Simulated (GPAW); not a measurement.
The system is BaSi2.

```
Ba Si
1.0
     4.06203    0.00000    0.00000
    -2.03101    3.51782    0.00000
     0.00000    0.00000    5.40911
Ba Si
1 2
Direct
  0.00000 0.00000 0.00000
  0.33333 0.66667 0.43576
  0.66667 0.33333 0.56424
```

The cell is a database's computed one.

| Property | Result |
| --- | --- |
| Program | GPAW 26.7.0 |
| Task | relaxation of cell and atoms |
| Functional | TASK |
| Potentials or basis | GPAW PAW data sets (gpaw-data 1.2.1) |
| Cutoff | 600 eV |
| Basis | pw |
| k mesh | 6 × 6 × 4 |
| Occupations | fermi-dirac, width 0.05 eV |
| Spin | no spin polarisation |

At the start: pressure 5.2 GPa; volume 25.76 Å³/atom.

Problem. How do energy, volume and symmetry change on relaxing?

Solution. Over 14 steps the energy falls by 40.5 meV/atom and the volume is 28.49 Å³/atom (+10.6 %); space group P-3m1 (No. 164, to 0.05 Å).

The path:
| step | energy change (eV) | largest force (eV/Å) | pressure (GPa) | volume (Å³) |
| --- | --- | --- | --- | --- |
| 1 | 0.0000 | 0.2148 | 5.22 | 77.29 |
| 2 | -0.0293 | 0.1731 | 4.42 | 78.23 |
| 3 | -0.1149 | 0.0545 | 0.51 | 83.99 |
| 4 | -0.1164 | 0.0720 | 0.15 | 84.74 |
| 5 | -0.1168 | 0.0738 | 0.03 | 85.01 |
| 6 | -0.1174 | 0.0690 | -0.09 | 85.31 |
| 7 | -0.1185 | 0.0481 | -0.22 | 85.67 |
| 8 | -0.1197 | 0.0113 | -0.22 | 85.82 |
| 9 | -0.1205 | 0.0213 | -0.09 | 85.67 |
| 10 | -0.1207 | 0.0214 | 0.00 | 85.49 |
| 11 | -0.1208 | 0.0169 | 0.07 | 85.33 |
| 12 | -0.1210 | 0.0110 | 0.12 | 85.25 |
| 13 | -0.1213 | 0.0031 | 0.11 | 85.30 |
| 14 | -0.1215 | 0.0003 | 0.04 | 85.46 |

Final structure:
```xyz
3
Lattice="4.1787 0.0000 0.0000 -2.0894 3.6189 0.0000 0.0000 0.0000 5.6510" Properties=species:S:1:pos:R:3 pbc="T T T"
Ba    0.0000    0.0000    0.0000
Si    0.0000    2.4126    2.4502
Si    2.0894    1.2063    3.2009
```

Caveat: the real-space grid changes only in steps as the cell moves; the PAW data sets were made with another functional, which shifts forces and pressure a little.

Time and hardware: the TASK cell relaxation behind this (3 atoms in its input) took 26 min of wall time on one thread of Arm Neoverse V1. The host was shared, so the time is rough.
